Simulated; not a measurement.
## Ga2Pt under changes of volume

One of the cells (17.211 Å³/atom); the others are scaled copies at fixed shape and fractional positions:

```
Pt Ga
1.0
     0.00000    2.95550    2.95550
     2.95550    0.00000    2.95550
     2.95550    2.95550    0.00000
Pt Ga
1 2
Cartesian
  0.0000 0.0000 0.0000
  4.4332 4.4332 4.4332
  1.4777 1.4777 1.4777
```

- Program: an electronic-structure code
- Functional: PBEsol
- Potentials or basis: all-electron LAPW, scalar-relativistic
- Cutoff: 308 eV (chosen from the basis error)
- Basis error allowed: 0.001 eV/atom
- k mesh: 8 × 8 × 8
- Occupations: fermi-dirac, width 0.05 eV
- Spin: no spin polarisation

```tsv
volume (Å³/atom)	energy over the lowest point (meV/atom)	pressure (GPa)
16.178	33.87	10.5
16.522	15.42	6.8
16.867	?	?
17.211	0.00	0.7
17.555	1.34	-1.8
17.899	7.70	-4.0
18.243	18.52	-6.0
```

Task: What does the run at 16.867 Å³/atom give?

Result: Energy over the lowest point 4.42 meV/atom; pressure 3.6 GPa.

Worked out: A Birch-Murnaghan fit of order 3 (a polynomial in V^(-2/3)) to the other rows has its minimum at 17.30 Å³/atom with B0 = V·E''(V) = 130 GPa and B' = 5.6. It gives 4.42 meV/atom at 16.867 Å³/atom, against the run's 4.42, and -dE/dV = 3.5 GPa, against 3.6.

Energies are extrapolated to zero smearing.

Run times: 7 timed runs behind this (PBEsol single point; inputs of 3 atoms) took 9.8 to 11 s of wall time each (median 9.9 s), on 2 threads of Arm Neoverse V2. Launch command: `dft run input.yaml --threads 2 --pin off --max-ram 8192MiB --backend cpu --events-out ev --progress --plain --runs-dir out`. The hosts were shared, so the times are rough. The program was a development build.
